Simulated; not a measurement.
BaScO2F (P4/mmm) from a database of computed structures, relaxed with r2SCAN, was run under altered settings. All numbers are computed, without spin polarisation but where a row says otherwise.

```yaml
crystal:
  lattice:
    - [4.16484, 0.00000, 0.00000]
    - [0.00000, 4.16484, 0.00000]
    - [0.00000, 0.00000, 4.16331]
  atoms:
    - { symbol: Ba, position: [0.50000, 0.50000, 0.50000] }
    - { symbol: Sc, position: [0.00000, 0.00000, 0.00000] }
    - { symbol: O, position: [0.50000, 0.00000, 0.00000] }
    - { symbol: O, position: [0.00000, 0.50000, 0.00000] }
    - { symbol: F, position: [0.00000, 0.00000, 0.50000] }
```

The base run's other keys:
```yaml
kpoints:
  mp_grid: { grid: [4, 4, 4] }
hamiltonian:
  xc: hse06
  pseudopotentials: { paw: { folder: soft_1 } }
scf:
  occupations: { method: fixed }
  n_extra_bands: 5
```

It takes 19 iterations with 1365 plane waves at 420 eV and 18 k points, and leaves a mean stress of -0.38 GPa. The gap over this mesh is 4.836 eV. It ran on 4 threads of Arm Neoverse V1 (shared host).

Outcomes, with energy and stress as changes against the base:
```
                                     setting    outcome  ΔF (meV/atom)  Δ mean stress (GPa)  gap on the mesh (eV)  iterations  wall time
PBE hybrid, exx coeff 0.05, omega 0.2078 1/Å  converged              –                 +2.3                 3.464          16       19 s
              scf.occupations: gaussian 0.05  converged            0.0                  0.0                 4.836          16       20 s
```
A dash marks a value that wasn't obtained or can't be compared. Stress is positive in compression. The base took 20 s.

- PBE hybrid, exx coeff 0.05, omega 0.2078 1/Å. That is 5 % exact exchange, screened with ω = 0.2078 1/Å, against HSE06's 25 % screened at 0.208 1/Å. The mean stress moves by +2.3 GPa and the gap on the mesh by -1.372 eV (to 3.464). Totals of different functionals aren't comparable.

Within 1 meV an atom, 0.1 GPa and 0.005 eV of the base stay: scf.occupations: gaussian 0.05.

The runs are scalar-relativistic, without spin-orbit coupling.

The program warns that its thresholds are loose for a hybrid's stress.

The meshes of the hybrids are coarse, so their gaps aren't converged to the digits shown.

The PAW potentials are those of the set soft_1; totals can't be set beside those of other sets.
